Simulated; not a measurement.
# FeSb (P6_3/mmc): a series of runs

One crystal, FeSb, is run at these levels: PBEsol; tasks: single point.

Program: an electronic-structure code. These are calculated values, not measurements. Logs are shortened: lines on timing, memory, paths and dates and some standing lists are left out, and cuts for length are marked.

## 1. The structure

The structure is hexagonal, space group P6_3/mmc (No. 194). Conventional cell: a = 4.060 Å, b = 4.060 Å, c = 5.130 Å, α = 90.00°, β = 90.00°, γ = 120.00°. Sb (site symmetry -6m2) has 6 Fe at 2.67 Å as nearest neighbours. Around Fe (site symmetry -3m) lie 2 Fe at 2.56 Å and 6 Sb at 2.67 Å.

## 2. Single point, PBEsol, collinear spin, antiferromagnetic start

input.yaml

```yaml
crystal:
  lattice:
    - [4.06, 0.0, 0.0]
    - [-2.03, 3.5160631394, 0.0]
    - [0.0, 0.0, 5.13]
  atoms:
    - { symbol: Sb, position: [0.6666666667, 0.3333333333, 0.75] }
    - { symbol: Sb, position: [0.3333333333, 0.6666666667, 0.25] }
    - { symbol: Fe, position: [0.0, 0.0, 0.5], spin: 3.0 }
    - { symbol: Fe, position: [0.0, 0.0, 0.0], spin: -3.0 }
hamiltonian:
  xc: pbesol
  pseudopotentials: { kind: paw }
magnetization:
  spin_polarized: true
kpoints:
  mp_grid: { grid: [8, 8, 5] }
scf:
  occupations: { method: fermi_dirac, width: 0.05 }
output:
  forces: true
  stress: true
  eigenvalues: true
```

Potentials or basis: built-in PAW.

Started as:

```console
> dft run input.yaml --threads 2 --pin off --max-ram 5632MiB --backend cpu --events-out ev --progress --plain --runs-dir out
```

What it wrote:

```text
Warning: RAYON_NUM_THREADS=2 ignored (pool sized by the plan → 2); use --threads N
Engine: dft, aarch64-unknown-linux-gnu
Pseudopotentials: kind: paw
Pseudopotential: Sb, paw, valence charge 15, recommended cutoff 420 eV (normal), Sb.paw
Pseudopotential: Fe, paw, valence charge 16, recommended cutoff 420 eV (normal), Fe.paw
Functional definition: PBEsol
  exchange = pbesol_x
  correlation = pbesol_c
Crystal: 4 atoms, lattice volume = 73.232 Å³
Basis set: ecut = 420 eV, 1421 PW (Γ), exchange–correlation on 60×60×72 points (8 copies of the dense FFT grid, shifted against one another)
Bands: 41, of which v1, the nominal top of the filled ones, is band 31 counted from 1 (30 counted from 0)
Symmetry: 12 space group operations
Space group: P-3m1 (ITA 164), of the structure as read, at distance tolerance 4.2e-5 Å
Magnetic group: BNS 194.269 (UNI 1499), of the structure as read, at distance tolerance 4.2e-5 Å
k-points: 40 of 320
Non-local potential: Sb, projectors of the file, l = 0: 2, l = 1: 2, l = 2: 2, l = 3: 2
Non-local potential: Fe, projectors of the file, l = 0: 3, l = 1: 2, l = 2: 3, l = 3: 1
PAW form: soft (Blöchl's): semilocal exchange-correlation on the pseudo side does not see the compensation charge
PAW frozen core: Sb, regenerated for the run's functional, and the local potential with it (the file was generated under x = pbe(κ = 0.804, μ = 0.2195149727645171), c = pbe(β = 0.06672455060314922))
PAW frozen core: Fe, regenerated for the run's functional, and the local potential with it (the file was generated under x = pbe(κ = 0.804, μ = 0.2195149727645171), c = pbe(β = 0.06672455060314922))
PAW one-centre angular grid: Sb, 590 points (default); XC on 64 Gauss nodes
PAW one-centre angular grid: Fe, 590 points (default); XC on 64 Gauss nodes
Initial density: superposition of atomic densities (chi_scale 0.1, normalization cell)
Starting moments: Σ|m| = 6 μB on 2 of 4 sites
Starting magnetic order: altermagnet, g-wave, bulk spin-momentum locking; spin-degenerate planes through Γ normal to [0 0 1], [1 -1 0], [1 2 0], [2 1 0] of the run's lattice
Initial wavefunctions: pseudopotential atomic-orbital guess
Functional: x = pbesol(κ = 0.804, μ = 0.12345679012345678), c = pbesol(β = 0.046)
iter 1 solved again at ethr=1.94e-3 eV; its pass at ethr=3.10e-3 eV (dr2=1.20e0 eV) is discarded
SCF iter   1: F=—  HF=-21712.067645 eV  |F-HF|=—  |Δ(HF+E_count)|=         —  Δρ=6.19e-2 (↑6.19e-2 ↓6.19e-2)  dr2=1.22e0  dr2_m=2.34e0  M=0.000 μB ∫|m|=4.063 μB  β_m=0.30  ethr=1.94e-3  ⟨swp⟩=1.1  Hψ=16767  notcnv=0
Mixer restart at iter 1: flushing history
preconditioner: auto → Kerker (q_TF=auto, 2.654 Å⁻¹)  [metal: Δε(μ)=0.021 eV  Ē_g=18.288 eV  σ=0.050 eV  W_gap=0.10  n_scr=22 (ndim 8)  ℏωp=29.4 eV  f_vac=0.000  D(μ)=7.14/eV (n_scr^D=96)]
spin=Collinear: Kerker preconditioning applied to the charge; magnetization (m = ρ↑ − ρ↓) channel mixes plain (no charge-response kernel on spin).
SCF iter   2: F=—  HF=-21712.357308 eV  |F-HF|=—  |Δ(HF+E_count)|=   2.90e-1  Δρ=4.87e-2 (↑4.87e-2 ↓4.87e-2)  dr2=1.19e0  dr2_m=1.47e0  M=0.000 μB ∫|m|=3.885 μB  β_m=0.65  ethr=1.94e-3  ⟨swp⟩=2.0  Hψ=3964  notcnv=0
SCF iter   3: F=—  HF=-21713.887385 eV  |F-HF|=—  |Δ(HF+E_count)|=    1.53e0  Δρ=3.70e-2 (↑3.70e-2 ↓3.70e-2)  dr2=4.80e-1  dr2_m=7.18e-1  M=0.001 μB ∫|m|=2.881 μB  β_m=0.76  ethr=1.92e-3  ⟨swp⟩=3.0  Hψ=7278  notcnv=0  defer=106
SCF iter   4: F=—  HF=-21713.124984 eV  |F-HF|=—  |Δ(HF+E_count)|=   7.62e-1  Δρ=4.46e-3 (↑4.45e-3 ↓4.46e-3)  dr2=1.62e-2  dr2_m=5.61e-3  M=0.003 μB ∫|m|=2.180 μB  β_m=0.77  ethr=7.75e-4  ⟨swp⟩=3.0  Hψ=6904  notcnv=0  defer=228
SCF iter   5: F=—  HF=-21713.404832 eV  |F-HF|=—  |Δ(HF+E_count)|=   2.80e-1  Δρ=1.04e-2 (↑9.98e-3 ↓1.04e-2)  dr2=2.72e-1  dr2_m=1.24e-3  M=0.009 μB ∫|m|=2.190 μB  β_m=0.77  ethr=2.61e-5  ⟨swp⟩=2.0  Hψ=6387  notcnv=0  defer=228
SCF iter   6: F=—  HF=-21713.491963 eV  |F-HF|=—  |Δ(HF+E_count)|=   8.71e-2  Δρ=1.91e-3 (↑1.25e-3 ↓1.91e-3)  dr2=5.54e-3  dr2_m=3.09e-4  M=0.018 μB ∫|m|=2.430 μB  β_m=0.89  ethr=2.61e-5  ⟨swp⟩=3.0  Hψ=7049  notcnv=0  defer=228
SCF iter   7: F=—  HF=-21713.950884 eV  |F-HF|=—  |Δ(HF+E_count)|=         —  Δρ=6.71e-2 (↑6.71e-2 ↓6.66e-2)  dr2=2.99e-2  dr2_m=2.99e0  M=1.746 μB ∫|m|=1.996 μB  β_m=0.89  ethr=8.94e-6  ⟨swp⟩=2.1  Hψ=4977  notcnv=0  defer=214
Mixer restart at iter 7: flushing history
SCF iter   8: F=—  HF=-21713.850328 eV  |F-HF|=—  |Δ(HF+E_count)|=   1.01e-1  Δρ=4.09e-2 (↑4.09e-2 ↓3.92e-2)  dr2=9.80e-3  dr2_m=1.08e0  M=2.320 μB ∫|m|=2.693 μB  β_m=0.77  ethr=8.94e-6  ⟨swp⟩=3.0  Hψ=7279  notcnv=0  defer=214
SCF iter   9: F=—  HF=-21713.787037 eV  |F-HF|=—  |Δ(HF+E_count)|=         —  Δρ=9.28e-3 (↑6.16e-3 ↓9.28e-3)  dr2=4.25e-2  dr2_m=2.95e-2  M=2.834 μB ∫|m|=3.396 μB  β_m=0.94  ethr=8.94e-6  ⟨swp⟩=2.9  Hψ=7643  notcnv=0  defer=229
Mixer restart at iter 9: flushing history
SCF iter  10: F=—  HF=-21713.817791 eV  |F-HF|=—  |Δ(HF+E_count)|=   3.08e-2  Δρ=1.15e-2 (↑1.15e-2 ↓6.71e-3)  dr2=6.22e-2  dr2_m=3.94e-2  M=2.973 μB ∫|m|=3.546 μB  β_m=0.94  ethr=8.94e-6  ⟨swp⟩=3.0  Hψ=6885  notcnv=0  defer=229
SCF iter  11: F=—  HF=-21713.820200 eV  |F-HF|=—  |Δ(HF+E_count)|=   2.41e-3  Δρ=8.47e-3 (↑8.47e-3 ↓6.65e-3)  dr2=1.01e-1  dr2_m=5.20e-3  M=2.940 μB ∫|m|=3.516 μB  β_m=0.37  ethr=8.94e-6  ⟨swp⟩=3.0  Hψ=7600  notcnv=0  defer=228
SCF iter  12: F=—  HF=-21713.796145 eV  |F-HF|=—  |Δ(HF+E_count)|=   2.41e-2  Δρ=1.33e-3 (↑1.33e-3 ↓1.05e-3)  dr2=1.19e-3  dr2_m=7.58e-4  M=3.017 μB ∫|m|=3.599 μB  β_m=0.69  ethr=8.94e-6  ⟨swp⟩=2.6  Hψ=6687  notcnv=0  defer=225
SCF iter  13: F=—  HF=-21713.797343 eV  |F-HF|=—  |Δ(HF+E_count)|=   1.20e-3  Δρ=1.33e-3 (↑7.30e-4 ↓1.33e-3)  dr2=1.37e-3  dr2_m=4.08e-4  M=3.012 μB ∫|m|=3.595 μB  β_m=0.84  ethr=1.92e-6  ⟨swp⟩=2.0  Hψ=4034  notcnv=0  defer=223
SCF iter  14: F=—  HF=-21713.797657 eV  |F-HF|=—  |Δ(HF+E_count)|=   3.14e-4  Δρ=7.44e-4 (↑7.44e-4 ↓5.24e-4)  dr2=5.93e-5  dr2_m=2.47e-4  M=3.007 μB ∫|m|=3.590 μB  β_m=0.92  ethr=1.92e-6  ⟨swp⟩=2.0  Hψ=5016  notcnv=0  defer=223
SCF iter  15: F=—  HF=-21713.797636 eV  |F-HF|=—  |Δ(HF+E_count)|=   2.09e-5  Δρ=3.67e-4 (↑3.67e-4 ↓2.09e-4)  dr2=6.11e-5  dr2_m=4.03e-5  M=3.015 μB ∫|m|=3.599 μB  β_m=0.96  ethr=9.57e-8  ⟨swp⟩=2.0  Hψ=5659  notcnv=0  defer=223
SCF iter  16: F=—  HF=-21713.797616 eV  |F-HF|=—  |Δ(HF+E_count)|=   2.05e-5  Δρ=1.14e-4 (↑8.58e-5 ↓1.14e-4)  dr2=1.89e-5  dr2_m=2.68e-6  M=3.017 μB ∫|m|=3.602 μB  β_m=0.90  ethr=9.57e-8  ⟨swp⟩=2.0  Hψ=5566  notcnv=0  defer=223
SCF iter  17: F=—  HF=-21713.797614 eV  |F-HF|=—  |Δ(HF+E_count)|=   1.65e-6  Δρ=2.43e-5 (↑1.16e-5 ↓2.43e-5)  dr2=8.17e-7  dr2_m=4.85e-8  M=3.018 μB ∫|m|=3.603 μB  β_m=0.95  ethr=3.05e-8  ⟨swp⟩=1.9  Hψ=3581  notcnv=0  defer=223
SCF iter  18: F=—  HF=-21713.797614 eV  |F-HF|=—  |Δ(HF+E_count)|=   1.81e-8  Δρ=6.25e-6 (↑6.25e-6 ↓3.95e-6)  dr2=1.10e-8  dr2_m=1.59e-8  M=3.018 μB ∫|m|=3.603 μB  β_m=0.97  ethr=1.32e-9  ⟨swp⟩=2.0  Hψ=3948  notcnv=0  defer=223
SCF iter  19: F=—  HF=-21713.797614 eV  |F-HF|=—  |Δ(HF+E_count)|=   1.02e-9  Δρ=5.26e-6 (↑1.54e-6 ↓5.26e-6)  dr2=2.41e-8  dr2_m=5.41e-9  M=3.018 μB ∫|m|=3.603 μB  β_m=0.88  ethr=1.78e-11  ⟨swp⟩=2.0  Hψ=5459  notcnv=0  defer=223
SCF iter  20: F=-21713.797614 eV  HF=-21713.797614 eV  |F-HF|=4.44e-9  |Δ(HF+E_count)|=   2.24e-9  Δρ=1.66e-6 (↑7.27e-7 ↓1.66e-6)  dr2=5.05e-9  dr2_m=2.11e-10  M=3.018 μB ∫|m|=3.603 μB  ethr=1.78e-11  ⟨swp⟩=7.4  Hψ=13114  notcnv=0
SCF 1 converged in 20 iterations: F = -21713.797614 eV  dr2 = 5.05e-9
WARN: the starting moments were not kept: 1 of 2 ended reversed and 1 kept their direction, counting a site from 0.1 μB. The largest reversed, site 3 (counted from 0, in the order of the report's site_moments_mub), started with -3.0 μB and closes at +1.6e0 μB in its sphere. The starting moments cancel, and the net magnetisation is 3.1e0 μB in size, over 0.1 of its absolute magnetisation of 3.6e0 μB. The SCF closed on another magnetic arrangement than the starting moments describe; that does not show which of the two is lower. To try another start: change the starting moments (crystal.atoms[].spin, magnetization.per_species, magnetization.initial_magnetization, or on a non-collinear deck that types none of these the spinor_matrix: blocks that start its atoms; where the total moment is fixed, keep their sum and leave initial_magnetization as it is; typed ones take the place of any that the run laid by itself, positive ones on a crystal's lanthanoids without a Hubbard term where scf.initial_density.shell_occupations: [] is typed); see also scf.mixing.spin_hold.
SCF converged after 20 iterations
Magnetization: 3.0179 μB (32.5089 up, 29.4911 down)
Absolute magnetization: 3.6045 μB (∫|ρ↑−ρ↓|, with the PAW one-centre terms)
Spin contamination: 0.1115 ħ² per cell (⟨S²⟩ above its minimum at these occupations)
Per-site moments (μB) at R_I (Å): [(-0.06455670379796226, 1.1021811334739477), (-0.06455670379796245, 1.102181133473948), (1.6187505643996527, 1.0580625), (1.6187263122459505, 1.0580625)]
Free energy (F): -21713.797614 eV
Harris-Foulkes:  -21713.797614 eV  (|F-HF|=4.44e-9)
Internal energy: -21713.758146 eV  (E = F + TS)
E sigma→0 (E₀):  -21713.777880 eV
Entropy (-TS):   -0.039468 eV (-9.867 meV/atom)
Fermi energy:    14.109739 eV
--- Per-component energies (eV) ---
  E_band       = -768.171974
  E_kinetic    = 1121.128153
  E_local      = -7980.384930  (includes V_loc(G=0)·N_el)
  E_nonlocal   = 1174.697745
  E_hartree    = 3504.051231
  E_xc         = -509.138836
  E_vxc        = -496.259236  (∫ρ·V_xc dr)
  E_paw        = -11676.155735  (= ΣΔE_a)
  E_vpaw       = -1595.459689  (= ΣTr[D̂ρ^β])
  E_aug_tail   = 0.001676  (compensation charges beyond the density's cutoff)
  E_ewald      = -7348.979566
  E_core_change = 1.022117  (= ΣΔE_core)
  E_smearing   = -0.039468  (= −TS)
  E_closure    = -0.000000  (closes the sum)
  Σ components = -21713.797614   (vs F -21713.797614, Δ=0.00e0)
--- Forces (eV/Å), atoms counted from 1 ---
  atom   1  Sb     0.00000000    -0.00000000     0.00002595
  atom   2  Sb     0.00000000     0.00000000    -0.00002595
  atom   3  Fe     0.00000000     0.00000000     0.00000000
  atom   4  Fe     0.00000000    -0.00000000     0.00000000
  max |Σ_I F_I| component: 4.63e-18 eV/Å
--- Stress (GPa, compression-positive) ---
       -8.251540      -0.000000       0.000000
       -0.000000      -8.251540      -0.000000
        0.000000      -0.000000     -10.687468
  P = ⅓ Tr σ = -9.0635 GPa (-90.635 kbar)
--- Band table (eV; the first three rows and the last of 80) ---
  k-point 0 ↑: bands = ["-73.1480", "-73.1273", "-39.6150", "-39.4264", "-39.2746", "-39.2746", "-39.2549", "-39.2549", "-14.7819", "-14.7819", "-14.7644", "-14.7486", "-14.7290", "-14.7290", "-14.7070", "-14.7070", "-14.7053", "-14.7053", "1.7931", "6.1179", "8.5070", "10.2883", "10.2883", "11.0888", "11.6356", "11.6356", "12.4611", "12.4611", "13.0946", "13.0946", "14.7244", "14.7244", "14.8464", "16.9201", "16.9201", "17.0838", "17.9616", "19.5018", "20.5214", "20.5214", "22.3642"]
  k-point 1 ↑: bands = ["-73.1460", "-73.1292", "-39.5971", "-39.4445", "-39.2728", "-39.2728", "-39.2568", "-39.2568", "-14.7783", "-14.7783", "-14.7628", "-14.7500", "-14.7376", "-14.7376", "-14.7040", "-14.7040", "-14.7033", "-14.7033", "2.0169", "5.1204", "9.6904", "10.4350", "10.4350", "11.2603", "11.7418", "11.7418", "12.1554", "12.1554", "12.8217", "12.8217", "14.5086", "15.2343", "15.2343", "16.8827", "16.8827", "16.9174", "17.6034", "19.8461", "20.1925", "20.1925", "21.4294"]
  k-point 2 ↑: bands = ["-73.1409", "-73.1344", "-39.5502", "-39.4919", "-39.2678", "-39.2678", "-39.2617", "-39.2617", "-14.7683", "-14.7683", "-14.7586", "-14.7537", "-14.7534", "-14.7534", "-14.7013", "-14.7013", "-14.7003", "-14.7003", "2.6796", "3.7488", "10.8555", "10.8555", "11.2942", "11.4845", "11.4845", "11.6183", "12.0317", "12.0317", "12.4232", "12.4232", "14.1848", "15.1965", "16.0833", "16.0833", "16.6726", "16.6726", "18.8428", "19.9030", "19.9030", "19.9824", "20.3100"]
  k-point 39 ↓: bands = ["-71.3362", "-71.3294", "-37.6628", "-37.5994", "-37.5674", "-37.5671", "-37.5608", "-37.5605", "-14.7887", "-14.7871", "-14.7853", "-14.7629", "-14.7558", "-14.7550", "-14.7241", "-14.7211", "-14.7193", "-14.7163", "4.6533", "4.8108", "8.7552", "9.1150", "9.6689", "10.5851", "12.6283", "12.6431", "13.2484", "13.7774", "13.8863", "13.9079", "14.4367", "14.5138", "14.7920", "14.9008", "18.1335", "18.7892", "20.9252", "21.1693", "22.1900", "22.6921", "22.9388"]
```

Wall time 27 s (2 threads of Arm Neoverse N1, shared host); peak memory 0.51 GiB.

Results:

```yaml
Free_energy: -21713.7976 eV
Pressure: -9.1 GPa
Band_gap_on_the_k_mesh: none (metal or under the smearing width)
Net_moment: 3.02 μB per cell
Absolute_moment: 3.60 μB per cell
Site_moments: Sb -0.06; Fe +1.62 μB
```

Levels at points of the mesh, in eV from the Fermi level:
Spin up:
| k point | band 29 | band 30 | band 31 | band 32 | band 33 | band 34 | band 35 | band 36 | band 37 | band 38 |
| --- | --- | --- | --- | --- | --- | --- | --- | --- | --- | --- |
| (0.00, 0.00, 0.00) | -1.02 | -1.02 | 0.61 | 0.61 | 0.74 | 2.81 | 2.81 | 2.97 | 3.85 | 5.39 |
| (0.00, -0.50, 0.00) | -1.72 | -1.37 | -1.13 | -1.05 | -1.00 | -0.09 | 1.87 | 3.89 | 4.18 | 5.49 |
Spin down:
```
            k point  band 28  band 29  band 30  band 31  band 32  band 33
 (0.00, 0.00, 0.00)    -0.36     0.64     0.64     0.86     0.86     2.03
(0.00, -0.50, 0.00)    -0.69    -0.37     0.02     0.10     0.78     0.88
```

Caveat: the PAW data sets come from PBE, with cores solved anew for the run's functional, which leaves a small shift of forces and pressure; the starting moments weren't kept. The run has no spin-orbit coupling, so splittings on Sb are missing.

(Part 1 of 2 ends here.)
